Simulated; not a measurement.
The system is CuF2.

```
Cu F
1.0
    -1.86640    1.86640    5.96693
     1.86640   -1.86640    5.96693
     1.86640    1.86640   -5.96693
Cu F
1 2
Direct
  0.00000 0.00000 0.00000
  0.00000 0.50000 0.50000
  0.50000 0.00000 0.50000
```

The cell comes from a database or a generator and needn't be the stable form of this composition.

| Quantity | Value |
| --- | --- |
| Program | unnamed code |
| Task | relaxation of cell and atoms |
| Functional | PBEsol |
| Potentials or basis | built-in PAW |
| Cutoff | 420 eV (not typed: the program's choice for these potentials) |
| k mesh | 10 × 10 × 10 |
| Occupations | fermi-dirac, width 0.05 eV |
| Spin | no spin polarisation |

At the start: volume 27.71 Å³/atom.

**Question.** How do energy, volume and symmetry change on relaxing?

**Answer.** It ends after 4 steps and the volume is 27.20 Å³/atom (-1.9 %); space group I4/mmm (No. 139, to 0.05 Å).

Step by step:
| step | energy change (eV) | largest force (eV/Å) | volume (Å³) |
| --- | --- | --- | --- |
| 1 | 0.0000 | 0.0000 | 83.14 |
| 2 | -0.0070 | 0.0000 | 82.49 |
| 3 | -0.0120 | 0.0000 | 81.60 |
| 4 | -0.0092 | 0.0000 | 81.60 |

Final structure:
```xyz
3
Lattice="-1.8491 1.8491 5.9663 1.8491 -1.8491 5.9663 1.8491 1.8491 -5.9663" Properties=species:S:1:pos:R:3 pbc="T T T"
Cu    0.0000    0.0000    0.0000
F     1.8491    0.0000    0.0000
F     0.0000    1.8491    0.0000
```

Caveat: the plane-wave basis is chosen anew once the cell has moved, so the energies of steps on either side of that aren't comparable; the pressure holds a Pulay correction of +0.3 GPa for the finite cutoff; an odd number of electrons without spin polarisation forces a metal; a magnetic or distorted state may lie lower; the run has no spin polarisation; the PAW data sets come from PBE, with cores solved anew for the run's functional, which leaves a small shift of forces and pressure.

Run time: the PBEsol cell relaxation behind this (3 atoms in its input) took 44 s (wall time) on 2 threads of Intel Xeon at 2.5 GHz (Skylake/Cascade Lake), with a peak memory of 0.48 GiB. Launch command: `dft run input.yaml --threads 2 --pin off --max-ram 5632MiB --backend cpu --events-out ev --progress --plain --runs-dir out`. The host was shared with other jobs. The program was a development build.
